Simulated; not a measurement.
Starting structure of a cell relaxation (symmetry kept):

```xyz
6
Lattice="-2.3887 2.3887 8.3715 2.3887 -2.3887 8.3715 2.3887 2.3887 -8.3715" Properties=species:S:1:pos:R:3 pbc="T T T"
Ca    0.0000    0.0000   11.2172
Ca    0.0000    0.0000    5.3513
Ca    0.0000    2.3887   -0.0863
Ca    2.3887    0.0000   -0.0863
Sb    0.0000    0.0000    2.1834
Sb    0.0000    0.0000   14.3858
```

These are results of an electronic-structure code, DFT PBE+D3(BJ), scalar-relativistic, plane waves, PAW, not measurements.

Plane waves to 420 eV, a k mesh through Γ of 10×10×10 on the computed 6-atom cell and Gaussian smearing (0.10 eV); no spin polarisation.

Problem. What does it relax to?

Solution. The volume decreases by 1.60 Å³/atom to 30.24 Å³/atom, and the energy falls by 9.1 meV/atom. Final structure:
```cif
data_structure
_symmetry_space_group_name_H-M 'P 1'
_symmetry_Int_Tables_number 1
_cell_length_a 8.9111
_cell_length_b 8.9111
_cell_length_c 8.9111
_cell_angle_alpha 149.529
_cell_angle_beta 149.529
_cell_angle_gamma 43.633
_cell_volume 181.46
loop_
_atom_site_label
_atom_site_type_symbol
_atom_site_fract_x
_atom_site_fract_y
_atom_site_fract_z
_atom_site_occupancy
Ca1 Ca 0.66994 0.66994 0.00000 1
Ca2 Ca 0.31969 0.31969 0.00000 1
Ca3 Ca 0.49482 0.99482 0.50000 1
Ca4 Ca 0.99482 0.49482 0.50000 1
Sb1 Sb 0.13103 0.13103 0.00000 1
Sb2 Sb 0.85860 0.85860 0.00000 1
```

Cost: 1 run of about 3 core-minutes, on Intel Xeon 6975P-C (Granite Rapids) (shared hosts).